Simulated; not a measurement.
# BePd (Pm-3m): equation of state

Aim: energy against volume of BePd in PBEsol, for its equilibrium volume and stiffness.

All numbers are computed with an electronic-structure code; they aren't measurements. Logs are shortened: lines on timing, memory, paths and dates and some standing lists are left out, and cuts for length are marked.

### 1 The structure

It takes space group Pm-3m (No. 221, cubic). The conventional cell has a = 2.813 Å, b = 2.813 Å, c = 2.813 Å, α = 90.00°, β = 90.00°, γ = 90.00°. Around Pd (site symmetry m-3m) lie 8 Be at 2.44 Å. Be (site symmetry m-3m) is surrounded by 8 Pd at 2.44 Å.

### 2 Single point, PBEsol, 10.46 Å³/atom (volume scaled by 0.94)

input.yaml reads:

```yaml
crystal:
  lattice:
    - [2.7555757238, 0.0, 0.0]
    - [0.0, 2.7555757238, 0.0]
    - [0.0, 0.0, 2.7555757238]
  atoms:
    - { symbol: Pd, position: [0.5, 0.5, 0.5] }
    - { symbol: Be, position: [0.0, 0.0, 0.0] }
hamiltonian:
  xc: pbesol
  pseudopotentials: { kind: paw }
kpoints:
  mp_grid: { grid: [9, 9, 9] }
scf:
  occupations: { method: fermi_dirac, width: 0.05 }
output:
  forces: true
  stress: true
  eigenvalues: true
  write_density: true
  write_potential: true
  elf: true
  volumetric_format: npy
```

Potentials or basis: built-in PAW.

The run is started by

```bash
$ dft run input.yaml --threads 2 --pin off --max-ram 5632MiB --backend cpu --events-out ev --progress --plain --runs-dir out
```

What it wrote:

```text
Warning: RAYON_NUM_THREADS=2 ignored (pool sized by the plan → 2); use --threads N
Engine: dft, aarch64-unknown-linux-gnu
Pseudopotentials: kind: paw
Pseudopotential: Pd, paw, valence charge 18, recommended cutoff 420 eV (normal), Pd.paw
Pseudopotential: Be, paw, valence charge 2, recommended cutoff 420 eV (normal), Be.paw
Functional definition: PBEsol
  exchange = pbesol_x
  correlation = pbesol_c
Crystal: 2 atoms, lattice volume = 20.924 Å³
Basis set: ecut = 420 eV, 437 PW (Γ), exchange–correlation on 40×40×40 points (8 copies of the dense FFT grid, shifted against one another)
Bands: 14, of which v1, the nominal top of the filled ones, is band 10 counted from 1 (9 counted from 0)
Symmetry: 48 space group operations
Space group: Pm-3m (ITA 221), of the structure as read, at distance tolerance 2.8e-5 Å
k-points: 35 of 729
Non-local potential: Pd, projectors of the file, l = 0: 2, l = 1: 2, l = 2: 2, l = 3: 1
Non-local potential: Be, projectors of the file, l = 0: 2, l = 1: 2, l = 2: 1
PAW form: soft (Blöchl's): semilocal exchange-correlation on the pseudo side does not see the compensation charge
PAW frozen core: Pd, regenerated for the run's functional, and the local potential with it (the file was generated under x = pbe(κ = 0.804, μ = 0.2195149727645171), c = pbe(β = 0.06672455060314922))
PAW frozen core: Be, regenerated for the run's functional, and the local potential with it (the file was generated under x = pbe(κ = 0.804, μ = 0.2195149727645171), c = pbe(β = 0.06672455060314922))
PAW one-centre angular grid: Pd, 590 points (default); XC on 64 Gauss nodes
PAW one-centre angular grid: Be, 110 points (default); XC on 64 Gauss nodes
Initial density: superposition of atomic densities (neutral atoms: chi_scale 0, normalization atom), corrected by the library's trained network
Initial wavefunctions: pseudopotential atomic-orbital guess
Functional: x = pbesol(κ = 0.804, μ = 0.12345679012345678), c = pbesol(β = 0.046)
SCF iter   1: F=—  HF=-6998.221495 eV  |F-HF|=—  |Δ(HF+E_count)|=         —  Δρ=8.21e-3  dr2=1.35e-2  ethr=1.77e-3  ⟨swp⟩=5.3  Hψ=2750  notcnv=0
preconditioner: auto → none  [insulator: Δε(μ)=0.258 eV  Ē_g=11.332 eV  σ=0.050 eV  W_gap=0.65  n_scr=6 (ndim 8)  ℏωp=28.1 eV  f_vac=0.000  D(μ)=0.87/eV (n_scr^D=6)  ε∞_Penn≈7.2]
SCF iter   2: F=—  HF=-6998.218059 eV  |F-HF|=—  |Δ(HF+E_count)|=   3.44e-3  Δρ=1.73e-3  dr2=2.75e-4  ethr=6.77e-5  ⟨swp⟩=2.7  Hψ=988  notcnv=0  defer=2
SCF iter   3: F=—  HF=-6998.218000 eV  |F-HF|=—  |Δ(HF+E_count)|=   5.83e-5  Δρ=6.28e-4  dr2=2.30e-5  ethr=1.37e-6  ⟨swp⟩=1.1  Hψ=491  notcnv=0  defer=2
SCF iter   4: F=—  HF=-6998.217954 eV  |F-HF|=—  |Δ(HF+E_count)|=   4.64e-5  Δρ=1.69e-5  dr2=2.17e-8  ethr=1.15e-7  ⟨swp⟩=1.3  Hψ=590  notcnv=0  defer=2
iter 5 did not close the SCF: its close was put off for the readings that it lacked (scf_convergence_deferred on its scf_iter line)
SCF iter   5: F=-6998.217954 eV  HF=-6998.217954 eV  |F-HF|=2.24e-10  |Δ(HF+E_count)|=   2.93e-8  Δρ=3.02e-6  dr2=5.01e-10  ethr=1.09e-10  ⟨swp⟩=2.0  Hψ=776  notcnv=0  defer=2
SCF iter   6: F=-6998.217954 eV  HF=-6998.217954 eV  |F-HF|=3.64e-12  |Δ(HF+E_count)|=  3.73e-10  Δρ=1.98e-7  dr2=2.21e-12  ethr=2.50e-12  ⟨swp⟩=3.6  Hψ=2101  notcnv=0
SCF 1 converged in 6 iterations: F = -6998.217954 eV  dr2 = 2.21e-12
SCF converged after 6 iterations
Free energy (F): -6998.217954 eV
Harris-Foulkes:  -6998.217954 eV  (|F-HF|=3.64e-12)
Internal energy: -6998.210811 eV  (E = F + TS)
E sigma→0 (E₀):  -6998.214382 eV
Entropy (-TS):   -0.007143 eV (-3.571 meV/atom)
Fermi energy:    18.323712 eV
--- Per-component energies (eV) ---
  E_band       = -169.857177
  E_kinetic    = 536.588702
  E_local      = -2124.185918  (includes V_loc(G=0)·N_el)
  E_nonlocal   = 222.016216
  E_hartree    = 880.484077
  E_xc         = -189.344782
  E_vxc        = -234.727318  (∫ρ·V_xc dr)
  E_paw        = -3741.640951  (= ΣΔE_a)
  E_vpaw       = -330.517193  (= ΣTr[D̂ρ^β])
  E_aug_tail   = 0.000210  (compensation charges beyond the density's cutoff)
  E_ewald      = -2582.440422
  E_core_change = 0.312055  (= ΣΔE_core)
  E_smearing   = -0.007143  (= −TS)
  E_closure    = -0.000000  (closes the sum)
  Σ components = -6998.217954   (vs F -6998.217954, Δ=0.00e0)
--- Forces (eV/Å), atoms counted from 1 ---
  atom   1  Pd     0.00000000    -0.00000000     0.00000000
  atom   2  Be    -0.00000000    -0.00000000    -0.00000000
  max |Σ_I F_I| component: 6.21e-30 eV/Å
--- Stress (GPa, compression-positive) ---
        9.648045       0.000000       0.000000
       -0.000000       9.648045       0.000000
        0.000000       0.000000       9.648045
  P = ⅓ Tr σ = 9.6480 GPa (96.480 kbar)
--- Band table (eV; the first three rows and the last of 35) ---
  k-point 0: bands = ["-67.3965", "-33.0400", "-33.0400", "-33.0400", "8.0126", "12.1062", "12.1062", "15.7275", "15.7275", "15.7275", "23.6437", "23.6437", "23.6437", "32.9151"]
  k-point 1: bands = ["-67.3943", "-33.0668", "-33.0376", "-33.0376", "8.2593", "12.1646", "12.2425", "15.4726", "15.4726", "15.7458", "22.7825", "24.1240", "24.1240", "32.4378"]
  k-point 2: bands = ["-67.3887", "-33.1343", "-33.0318", "-33.0318", "8.9327", "12.3169", "12.6021", "14.9091", "14.9091", "15.7923", "21.0303", "25.3633", "25.3633", "31.3574"]
  k-point 34: bands = ["-67.3429", "-33.2121", "-33.2115", "-33.2115", "11.2944", "11.3854", "11.3854", "16.6925", "16.6925", "21.8393", "23.3909", "23.5402", "23.5402", "26.1060"]
```

Run time: 0.54 s. Hardware: 2 threads of Arm Neoverse V2, shared host; peak memory 0.26 GiB.

Results:

```yaml
Free_energy: -6998.2180 eV
Pressure: 9.6 GPa
Band_gap_on_the_k_mesh: none (metal or under the smearing width)
```

Caveat: the PAW data sets come from PBE, with cores solved anew for the run's functional, which leaves a small shift of forces and pressure.

### 3 Single point, PBEsol, 10.68 Å³/atom (volume scaled by 0.96)

input.yaml reads:

```yaml
crystal:
  lattice:
    - [2.774981826, 0.0, 0.0]
    - [0.0, 2.774981826, 0.0]
    - [0.0, 0.0, 2.774981826]
  atoms:
    - { symbol: Pd, position: [0.5, 0.5, 0.5] }
    - { symbol: Be, position: [0.0, 0.0, 0.0] }
hamiltonian:
  xc: pbesol
  pseudopotentials: { kind: paw }
kpoints:
  mp_grid: { grid: [9, 9, 9] }
scf:
  occupations: { method: fermi_dirac, width: 0.05 }
output:
  forces: true
  stress: true
  eigenvalues: true
```

Potentials or basis: built-in PAW.

The run is started by

```bash
$ dft run input.yaml --threads 2 --pin off --max-ram 5632MiB --backend cpu --events-out ev --progress --plain --runs-dir out
```

What it wrote:

```text
Warning: RAYON_NUM_THREADS=2 ignored (pool sized by the plan → 2); use --threads N
[... 7 set-up lines as earlier in the session ...]
Crystal: 2 atoms, lattice volume = 21.369 Å³
Basis set: ecut = 420 eV, 437 PW (Γ), exchange–correlation on 40×40×40 points (8 copies of the dense FFT grid, shifted against one another)
Bands: 14, of which v1, the nominal top of the filled ones, is band 10 counted from 1 (9 counted from 0)
[... 2 set-up lines as earlier in the session ...]
k-points: 35 of 729
[... 10 set-up lines as earlier in the session ...]
SCF iter   1: F=—  HF=-6998.241894 eV  |F-HF|=—  |Δ(HF+E_count)|=         —  Δρ=8.43e-3  dr2=1.49e-2  ethr=1.77e-3  ⟨swp⟩=5.3  Hψ=2768  notcnv=0
preconditioner: auto → none  [insulator: Δε(μ)=0.243 eV  Ē_g=11.132 eV  σ=0.050 eV  W_gap=0.65  n_scr=6 (ndim 8)  ℏωp=27.8 eV  f_vac=0.000  D(μ)=0.87/eV (n_scr^D=6)  ε∞_Penn≈7.2]
SCF iter   2: F=—  HF=-6998.238177 eV  |F-HF|=—  |Δ(HF+E_count)|=   3.72e-3  Δρ=1.71e-3  dr2=3.08e-4  ethr=7.46e-5  ⟨swp⟩=2.7  Hψ=991  notcnv=0  defer=2
SCF iter   3: F=—  HF=-6998.238114 eV  |F-HF|=—  |Δ(HF+E_count)|=   6.32e-5  Δρ=6.12e-4  dr2=2.40e-5  ethr=1.54e-6  ⟨swp⟩=1.1  Hψ=492  notcnv=0  defer=2
SCF iter   4: F=—  HF=-6998.238071 eV  |F-HF|=—  |Δ(HF+E_count)|=   4.23e-5  Δρ=1.86e-5  dr2=2.00e-8  ethr=1.20e-7  ⟨swp⟩=1.3  Hψ=575  notcnv=0  defer=2
iter 5 did not close the SCF: its close was put off for the readings that it lacked (scf_convergence_deferred on its scf_iter line)
SCF iter   5: F=-6998.238071 eV  HF=-6998.238071 eV  |F-HF|=4.20e-10  |Δ(HF+E_count)|=   3.73e-8  Δρ=3.40e-6  dr2=5.92e-10  ethr=1.00e-10  ⟨swp⟩=2.0  Hψ=802  notcnv=0  defer=2
SCF iter   6: F=-6998.238071 eV  HF=-6998.238071 eV  |F-HF|=6.37e-12  |Δ(HF+E_count)|=  5.59e-10  Δρ=2.86e-7  dr2=5.75e-12  ethr=2.96e-12  ⟨swp⟩=1.2  Hψ=1344  notcnv=0
SCF 1 converged in 6 iterations: F = -6998.238071 eV  dr2 = 5.75e-12
SCF converged after 6 iterations
Free energy (F): -6998.238071 eV
Harris-Foulkes:  -6998.238071 eV  (|F-HF|=6.37e-12)
Internal energy: -6998.230964 eV  (E = F + TS)
E sigma→0 (E₀):  -6998.234518 eV
Entropy (-TS):   -0.007107 eV (-3.554 meV/atom)
Fermi energy:    17.827672 eV
--- Per-component energies (eV) ---
  E_band       = -177.523230
  E_kinetic    = 535.637564
  E_local      = -2152.007993  (includes V_loc(G=0)·N_el)
  E_nonlocal   = 221.995674
  E_hartree    = 890.759695
  E_xc         = -188.958394
  E_vxc        = -234.220250  (∫ρ·V_xc dr)
  E_paw        = -3741.588940  (= ΣΔE_a)
  E_vpaw       = -330.447896  (= ΣTr[D̂ρ^β])
  E_aug_tail   = 0.000183  (compensation charges beyond the density's cutoff)
  E_ewald      = -2564.380807
  E_core_change = 0.312055  (= ΣΔE_core)
  E_smearing   = -0.007107  (= −TS)
  E_closure    = -0.000000  (closes the sum)
  Σ components = -6998.238071   (vs F -6998.238071, Δ=0.00e0)
--- Forces (eV/Å), atoms counted from 1 ---
  atom   1  Pd     0.00000000    -0.00000000    -0.00000000
  atom   2  Be    -0.00000000    -0.00000000    -0.00000000
  max |Σ_I F_I| component: 6.08e-29 eV/Å
--- Stress (GPa, compression-positive) ---
        4.924969       0.000000      -0.000000
        0.000000       4.924969       0.000000
        0.000000       0.000000       4.924969
  P = ⅓ Tr σ = 4.9250 GPa (49.250 kbar)
--- Band table (eV; the first three rows and the last of 35) ---
  k-point 0: bands = ["-67.7947", "-33.4437", "-33.4437", "-33.4437", "7.6984", "11.7914", "11.7914", "15.2929", "15.2929", "15.2929", "23.1360", "23.1360", "23.1360", "32.2716"]
  k-point 1: bands = ["-67.7927", "-33.4685", "-33.4416", "-33.4416", "7.9414", "11.8481", "11.9226", "15.0476", "15.0476", "15.3105", "22.2746", "23.6037", "23.6037", "31.8238"]
  k-point 2: bands = ["-67.7877", "-33.5309", "-33.4362", "-33.4362", "8.6078", "11.9957", "12.2658", "14.5039", "14.5039", "15.3553", "20.5248", "24.8146", "24.8146", "30.7998"]
  k-point 34: bands = ["-67.7460", "-33.6033", "-33.6028", "-33.6028", "10.9944", "11.0856", "11.0856", "16.2282", "16.2282", "21.3123", "22.8227", "22.9893", "22.9893", "25.5067"]
```

It took 0.44 s on 2 threads of Arm Neoverse V2, shared host; peak memory 0.26 GiB.

Results:

* Free energy: -6998.2381 eV
* Pressure: 4.9 GPa
* Band gap on the k mesh: none (metal or under the smearing width)

Caveat: the PAW data sets come from PBE, with cores solved anew for the run's functional, which leaves a small shift of forces and pressure.

### 4 Single point, PBEsol, 10.91 Å³/atom (volume scaled by 0.98)

input.yaml, as its differences from that of step 3:

```diff
@@ -2,5 +2,5 @@
   lattice:
-    - [2.774981826, 0.0, 0.0]
-    - [0.0, 2.774981826, 0.0]
-    - [0.0, 0.0, 2.774981826]
+    - [2.7941202365, 0.0, 0.0]
+    - [0.0, 2.7941202365, 0.0]
+    - [0.0, 0.0, 2.7941202365]
   atoms:
```

The run is started by

```bash
$ dft run input.yaml --threads 2 --pin off --max-ram 5632MiB --backend cpu --events-out ev --progress --plain --runs-dir out
```

It took 0.45 s on 2 threads of Arm Neoverse V2, shared host; peak memory 0.26 GiB.

Results (log left out):

| Property | Result |
| --- | --- |
| Free energy | -6998.2458 eV |
| Pressure | 0.7 GPa |
| Band gap on the k mesh | none (metal or under the smearing width) |

Caveat: the PAW data sets come from PBE, with cores solved anew for the run's functional, which leaves a small shift of forces and pressure.

### 5 Single point, PBEsol, 11.13 Å³/atom

input.yaml, as its differences from that of step 4:

```diff
@@ -2,5 +2,5 @@
   lattice:
-    - [2.7941202365, 0.0, 0.0]
-    - [0.0, 2.7941202365, 0.0]
-    - [0.0, 0.0, 2.7941202365]
+    - [2.813, 0.0, 0.0]
+    - [0.0, 2.813, 0.0]
+    - [0.0, 0.0, 2.813]
   atoms:
```

The run is started by

```bash
$ dft run input.yaml --threads 2 --pin off --max-ram 5632MiB --backend cpu --events-out ev --progress --plain --runs-dir out
```

Run time: 0.45 s. Hardware: 2 threads of Arm Neoverse V2, shared host; peak memory 0.26 GiB.

The run converged. Its results:

```yaml
Free_energy: -6998.2424 eV
Pressure: -3.1 GPa
Band_gap_on_the_k_mesh: none (metal or under the smearing width)
```

Caveat: the PAW data sets come from PBE, with cores solved anew for the run's functional, which leaves a small shift of forces and pressure.

### 6 Single point, PBEsol, 11.35 Å³/atom (volume scaled by 1.02)

input.yaml, as its differences from that of step 5:

```diff
@@ -2,5 +2,5 @@
   lattice:
-    - [2.813, 0.0, 0.0]
-    - [0.0, 2.813, 0.0]
-    - [0.0, 0.0, 2.813]
+    - [2.831629682, 0.0, 0.0]
+    - [0.0, 2.831629682, 0.0]
+    - [0.0, 0.0, 2.831629682]
   atoms:
```

Potentials or basis: built-in PAW.

The run is started by

```bash
$ dft run input.yaml --threads 2 --pin off --max-ram 5632MiB --backend cpu --events-out ev --progress --plain --runs-dir out
```

Wall time 0.45 s (2 threads of Arm Neoverse V2, shared host); peak memory 0.26 GiB.

Results (log left out):

```
Free energy            : -6998.2291 eV
Pressure               : -6.4 GPa
Band gap on the k mesh : none (metal or under the smearing width)
```

Caveat: the PAW data sets come from PBE, with cores solved anew for the run's functional, which leaves a small shift of forces and pressure.

### 7 Single point, PBEsol, 11.57 Å³/atom (volume scaled by 1.04)

input.yaml, as its differences from that of step 6:

```diff
@@ -2,5 +2,5 @@
   lattice:
-    - [2.831629682, 0.0, 0.0]
-    - [0.0, 2.831629682, 0.0]
-    - [0.0, 0.0, 2.831629682]
+    - [2.8500174029, 0.0, 0.0]
+    - [0.0, 2.8500174029, 0.0]
+    - [0.0, 0.0, 2.8500174029]
   atoms:
```

The run is started by

```bash
$ dft run input.yaml --threads 2 --pin off --max-ram 5632MiB --backend cpu --events-out ev --progress --plain --runs-dir out
```

It took 0.45 s on 2 threads of Arm Neoverse V2, shared host; peak memory 0.26 GiB.

The run converged. Its results:

```
Free energy            : -6998.2070 eV
Pressure               : -9.4 GPa
Band gap on the k mesh : none (metal or under the smearing width)
```

Caveat: the PAW data sets come from PBE, with cores solved anew for the run's functional, which leaves a small shift of forces and pressure.

### 8 Single point, PBEsol, 11.80 Å³/atom (volume scaled by 1.06)

input.yaml, as its differences from that of step 7:

```diff
@@ -2,5 +2,5 @@
   lattice:
-    - [2.8500174029, 0.0, 0.0]
-    - [0.0, 2.8500174029, 0.0]
-    - [0.0, 0.0, 2.8500174029]
+    - [2.8681708695, 0.0, 0.0]
+    - [0.0, 2.8681708695, 0.0]
+    - [0.0, 0.0, 2.8681708695]
   atoms:
@@ -19 +19,5 @@
   eigenvalues: true
+  write_density: true
+  write_potential: true
+  elf: true
+  volumetric_format: npy
```

The run is started by

```bash
$ dft run input.yaml --threads 2 --pin off --max-ram 5632MiB --backend cpu --events-out ev --progress --plain --runs-dir out
```

Run time: 0.56 s. Hardware: 2 threads of Arm Neoverse V2, shared host; peak memory 0.27 GiB.

The run converged. Its results:

```yaml
Free_energy: -6998.1770 eV
Pressure: -12.1 GPa
Band_gap_on_the_k_mesh: none (metal or under the smearing width)
```

Caveat: the PAW data sets come from PBE, with cores solved anew for the run's functional, which leaves a small shift of forces and pressure.

### 9 Equation of state, PBEsol

Potentials or basis: built-in PAW.

No new run: the results of the series are fitted here.

Results:

```
Equilibrium volume                      : 10.95 Å³/atom
Bulk modulus                            : 192 GPa
Pressure derivative of the bulk modulus : 4.5
```

Energy against volume, from the lowest point:
```tsv
volume (Å³/atom)	energy (meV/atom)
10.462	13.91
10.684	3.85
10.907	0.00
11.130	1.68
11.352	8.32
11.575	19.38
11.797	34.39
```
